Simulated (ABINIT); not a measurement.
Here is an ABINIT 10.8.3 (patched build) calculation.

File run.abi:

```
# Datasets: one volume each
ndtset 7
getwfk -1
scalecart1 3*0.9795861087
scalecart2 3*0.9864848297
scalecart3 3*0.9932883884
scalecart4 3*1.0000000000
scalecart5 3*1.0066227096
scalecart6 3*1.0131594038
scalecart7 3*1.0196128224

# Pseudopotentials
pp_dirpath "./"
pseudos "Au.GGA_PBE-JTH.xml, Ti.GGA_PBE-JTH.xml"

# Structure
acell 3*1.0
rprim
     6.1491688095     0.0000000000     0.0000000000
     0.0000000000     6.1491688095     0.0000000000
     0.0000000000     0.0000000000     6.1491688095
ntypat 2
znucl 79 22
natom 2
typat 1 2
xred
     0.0000000000     0.0000000000     0.0000000000
     0.5000000000     0.5000000000     0.5000000000

# Plane-wave basis
ecut 20.0
pawecutdg 40.0
pawxcdev 0

# k points
kptopt 1
ngkpt 8 8 8
nshiftk 1
shiftk 0.0 0.0 0.0

# Exchange and correlation
ixc -116133

# Bands and occupations
nband 16
occopt 3
tsmear 0.05 eV

# SCF cycle
nstep 100
tolvrs 1.0e-9

# Output
iomode 3
prtwf 1
prtden 0
prteig 0
prtebands 0
enunit 2
```

Potentials or basis: JTH PAW PBE v2.0.

Run with:

```console
$ abinit run.abi > log 2>&1
```

**Question.** Estimate the pressure derivative of the bulk modulus.

**Answer.** 4.7.

**Question.** Predict the bulk modulus.

**Answer.** 159 GPa.

Energy against volume, from the lowest point:
| volume (Å³/atom) | energy (meV/atom) |
| --- | --- |
| 16.194 | 6.95 |
| 16.538 | 0.00 |
| 16.883 | 0.53 |
| 17.228 | 7.64 |
| 17.572 | 20.64 |
| 17.917 | 38.91 |
| 18.261 | 61.75 |

Caveat: pressures at fixed basis lie under the slope of the energies; the PAW data sets were made with another functional, which shifts forces and pressure a little. Spin-orbit coupling is left out, which matters for the levels of Au.

Time and hardware: the PBEsol equation of state behind this (2 atoms in its input) took 4.5 min of wall time on one thread of Arm Neoverse V2. The host was shared with other jobs, which can slow a run.
